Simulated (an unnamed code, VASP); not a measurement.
# Ga35HN36 (V_Ga-H): VASP beside the unnamed code, part 2 of 2

Aim: how closely do two programs agree when they are given the same cell, functional and k mesh? The cell is taken from a series of runs on this material, whose earlier steps may have relaxed, scaled, displaced or heated it; both programs get it as it stands.

VASP 6.6.1 and the unnamed code.

So far: Starting point; the unnamed code: single point, r2SCAN.

### Step 3. VASP: single point, r2SCAN

Level of this step: r2SCAN, spin-polarised from a ferromagnetic start; plane waves and PAW (Ga_d, N, H) (VASP).

The same cell, functional and mesh now go to VASP, with its own data sets.

Lines of VASP's logs that name or quote its potential files are left out.

INCAR reads:

```
SYSTEM = Ga35HN36
PREC = Accurate
ENCUT = 580
EDIFF = 1E-06
NELM = 200
ISMEAR = 0
SIGMA = 0.01
LREAL = Auto
ALGO = Normal
METAGGA = R2SCAN
LASPH = .TRUE.
NELECT = 638
NBANDS = 370
ISPIN = 2
MAGMOM = 0 0 0 0 0 0 0 0 0 0 0 0 0 0 0 0 0 0 0 0 0 0 0 0 0 0 0 0 0 0 0 0 0 0 0 0.02 0.02 0.02 0.01 0.19 0.02 0.02 0.02 0.02 0.02 0.02 0.02 0.04 0.02 0.02 0.01 0.42 0.03 0.02 0.07 0.01 0.02 0.02 0.02 0.02 0.02 0.02 0.02 0.09 0.02 0.02 0.01 0.02 0.02 0.02 0.02 0
LORBIT = 11
LWAVE = .FALSE.
LCHARG = .FALSE.
ISIF = 2
ISYM = 0
NUPDOWN = 2
GGA_COMPAT = .FALSE.
LMIXTAU = .TRUE.
```

POSCAR reads:

```
Ga35HN36
1.0
    9.5498178172      0.0000000000      0.0000000000
   -4.7749089086      8.2703848312      0.0000000000
    0.0000000000      0.0000000000     10.3676634614
Ga N H
35 36 1
Direct
    0.2222200000      0.1112700000      0.2496900000
    0.1136600000      0.2263900000      0.4990400000
    0.2227600000      0.1119500000      0.7492200000
    0.1115300000      0.2230100000      0.9990600000
    0.2216500000      0.4437400000      0.2519300000
    0.1149300000      0.5550400000      0.4999900000
    0.2289000000      0.4473800000      0.7451600000
    0.1116600000      0.5552900000      0.9990400000
    0.2219400000      0.7770500000      0.2498200000
    0.1111900000      0.8893300000      0.5000100000
    0.2227900000      0.7773900000      0.7496100000
    0.1115300000      0.8892800000      0.9997300000
    0.5554900000      0.1110300000      0.2504400000
    0.4428900000      0.2218800000      0.5008500000
    0.5562900000      0.1113200000      0.7496400000
    0.4449200000      0.2224900000      0.9991800000
    0.5546200000      0.4446300000      0.2486400000
    0.5539300000      0.4471100000      0.7469900000
    0.4439800000      0.5548900000      0.9965500000
    0.5540500000      0.7750300000      0.2477100000
    0.4422800000      0.8879700000      0.5012000000
    0.5541800000      0.7734000000      0.7487700000
    0.4449400000      0.8892100000      0.9998500000
    0.8896400000      0.1110600000      0.2507100000
    0.7783000000      0.2222400000      0.4992200000
    0.8901500000      0.1117600000      0.7493400000
    0.7782600000      0.2224800000      0.0000100000
    0.8897100000      0.4452000000      0.2503500000
    0.7784900000      0.5576200000      0.5020900000
    0.8902000000      0.4446400000      0.7494600000
    0.7777200000      0.5552300000      0.9992600000
    0.8887000000      0.7773300000      0.2497600000
    0.7783900000      0.8880600000      0.5014300000
    0.8892300000      0.7779500000      0.7501500000
    0.7778100000      0.8893800000      0.9999600000
    0.2219100000      0.1107300000      0.4380000000
    0.1106400000      0.2209200000      0.1867600000
    0.2226100000      0.1111500000      0.9377100000
    0.1114100000      0.2222400000      0.6878800000
    0.2071800000      0.4373100000      0.4329300000
    0.1109400000      0.5562300000      0.1866400000
    0.2211000000      0.4438200000      0.9374200000
    0.1116700000      0.5559500000      0.6883100000
    0.2216600000      0.7778800000      0.4382300000
    0.1111000000      0.8887700000      0.1882300000
    0.2227500000      0.7782200000      0.9380200000
    0.1116300000      0.8890800000      0.6884200000
    0.5550500000      0.1090600000      0.4388100000
    0.4440900000      0.2213400000      0.1874300000
    0.5562000000      0.1112400000      0.9381500000
    0.4450400000      0.2219900000      0.6885200000
    0.5674300000      0.4341900000      0.4321500000
    0.4433300000      0.5542700000      0.1866000000
    0.5567400000      0.4435800000      0.9386300000
    0.4471700000      0.5571300000      0.6954500000
    0.5573600000      0.7821100000      0.4360300000
    0.4443700000      0.8887600000      0.1884300000
    0.5565700000      0.7794400000      0.9396700000
    0.4451300000      0.8892100000      0.6887000000
    0.8866300000      0.1080500000      0.4387000000
    0.7780100000      0.2224100000      0.1886700000
    0.8890700000      0.1112500000      0.9379500000
    0.7783500000      0.2225400000      0.6878800000
    0.8885400000      0.4450300000      0.4385600000
    0.7782100000      0.5558300000      0.1873500000
    0.8892600000      0.4443900000      0.9379200000
    0.7792500000      0.5560400000      0.6892500000
    0.8892800000      0.7779400000      0.4383100000
    0.7773400000      0.8885300000      0.1885300000
    0.8892800000      0.7780700000      0.9384800000
    0.7784500000      0.8893600000      0.6889800000
    0.4956000000      0.6652700000      0.4704100000
```

KPOINTS reads:

```
Points of the shifted mesh
8
Reciprocal
 0.2500000000  0.2500000000  0.2500000000 1
 0.2500000000  0.2500000000  0.7500000000 1
 0.2500000000  0.7500000000  0.2500000000 1
 0.2500000000  0.7500000000  0.7500000000 1
 0.7500000000  0.2500000000  0.2500000000 1
 0.7500000000  0.2500000000  0.7500000000 1
 0.7500000000  0.7500000000  0.2500000000 1
 0.7500000000  0.7500000000  0.7500000000 1
```

Potentials, in the order of the species: Ga_d, N and H (PBE family, release 64).

Launch:

```
$ export OMP_NUM_THREADS=3
$ mpirun -np 1 vasp_std
```

Numbers of over 12 decimals in the logs are rounded to 6 here.

Log:

```text
[banner, memory and clock lines left out]
running    1 mpi-ranks, on    1 nodes
[...]
Offloading initialized ...    1 GPUs detected
[...]
|                                                                             |
|               ----> ADVICE to this user running VASP <----                  |
|                                                                             |
|     You enforced a specific xc type in the INCAR file but a different       |
|     [... a line on the potential file left out ...]
|     I HOPE YOU KNOW WHAT YOU ARE DOING!                                     |
|                                                                             |

 LDA part: xc-table for (None), standard interpolation
 POSCAR, INCAR and KPOINTS ok, starting setup
[...]
entering main loop
       N       E                     dE             d eps       ncg     rms          rms(c)
DAV:   1     0.132012052222E+05    0.13201E+05   -0.24153E+05 11840   0.352E+03
DAV:   2     0.267785416526E+04   -0.10523E+05   -0.10067E+05 11840   0.103E+03
DAV:   3    -0.407013064624E+03   -0.30849E+04   -0.29073E+04 13960   0.358E+02
DAV:   4    -0.877055725884E+03   -0.47004E+03   -0.45636E+03 12728   0.137E+02
DAV:   5    -0.939990819528E+03   -0.62935E+02   -0.62071E+02 20304   0.490E+01BRMIX: very serious problems
 the old and the new charge density differ
 old charge density:   636.00000 new  637.99999
    0.438E+01
DAV:   6    -0.755323111523E+03    0.18467E+03   -0.21471E+02 18304   0.632E+01    0.135E+01
DAV:   7    -0.761388001595E+03   -0.60649E+01   -0.65684E+01 13464   0.158E+01    0.116E+01
DAV:   8    -0.761621888564E+03   -0.23389E+00   -0.58680E+00 16120   0.136E+01    0.705E+00
DAV:   9    -0.762344222240E+03   -0.72233E+00   -0.45305E+00 16576   0.803E+00    0.458E+00
[...]
DAV:  20    -0.761891878554E+03   -0.67648E-05   -0.99857E-05 17936   0.308E-02    0.707E-03
DAV:  21    -0.761891875996E+03    0.25580E-05   -0.39656E-05 13784   0.253E-02    0.646E-03
DAV:  22    -0.761891876551E+03   -0.55476E-06   -0.24412E-06  7872   0.285E-02
   1 F= -.76189188E+03 E0= -.76189188E+03  d E =-.216208E-19  mag=     2.0000
```

OUTCAR, selected parts (step 3):

```text
  FREE ENERGIE OF THE ION-ELECTRON SYSTEM (eV)
  ---------------------------------------------------
  free  energy   TOTEN  =      -761.8918765507 eV

  energy  without entropy=     -761.8918765507  energy(sigma->0) =     -761.89187655

 magnetization (x)
# of ion       s       p       d       tot
------------------------------------------
    1        0.006  -0.000  -0.000   0.005
    2        0.002  -0.004   0.003   0.002
    3        0.005  -0.000  -0.000   0.005
    4        0.005   0.000  -0.000   0.005
    5        0.002  -0.003   0.004   0.002
    6       -0.000  -0.001   0.006   0.005
    7        0.003   0.000   0.001   0.004
    8        0.004  -0.000  -0.000   0.004
    9        0.006   0.000  -0.000   0.006
   10        0.005  -0.000  -0.000   0.004
   11        0.005   0.000  -0.000   0.005
   12        0.006  -0.000  -0.000   0.005
   13        0.006  -0.000  -0.000   0.005
[...]
--------------------------------------------------
tot          0.450   0.939   0.039   1.427

[... 1 further part left out ...]
```

The run ends at a pressure of 6.66 GPa, with forces up to 0.067 eV/Å.

### Step 4. Comparison

Known differences besides the potentials themselves: VASP starts from the moments at which the unnamed code ended; VASP keeps PBE cores, the unnamed code makes them for the functional; fixed occupations in the unnamed code, narrow Gaussian smearing in VASP; the cutoff is 500 eV in the unnamed code and 580 eV in VASP (PREC = Accurate, projectors in real space); site moments are counted in spheres of each program's own size. Total energies have different zeros and are not compared.

Compared:

```csv
quantity,unnamed code,VASP,difference
"total moment, fixed by the input (μB)",2.00,2.00,0.00
moment on N52 (μB),0.42,0.40,+0.01
moment on N40 (μB),0.19,0.17,+0.01
moment on N64 (μB),0.09,0.09,+0.01
moment on N55 (μB),0.07,0.07,0.00
```

The largest component of a force difference here is 73 meV/Å. The cell carries a charge of -2 e against a uniform background, so its pressure also hangs on how the neutralising background is counted, and in a defect's cell a gap may be the spacing between its levels.

### Step 5. Results

```
difference in moment on N40 (single point, r2SCAN) : 0.013 μB
r.m.s. force difference (single point, r2SCAN)     : 11 meV/Å
```

The r.m.s. force difference is 11 meV/Å (single point, r2SCAN), within the 12 meV/Å picked in this series as the mark of a large difference. Such differences can come from data sets, numerical settings and the points named under the comparisons, not from the functional's error against experiment.

[Lines on the potential files, build, host, timing and source positions are cut from VASP's logs without a mark.]

[Logs are printed without paths, hosts, clocks, repeated set-up lines and the standing remarks that a program may print on its own settings, such as how far it seeks lower states.]

[Hosts, paths, dates, database ids (printed as entryN), source tags and the programs' standing remarks are cut or masked in the printed files.]

[VASP runs that did not converge can be left out without a line of their own.]
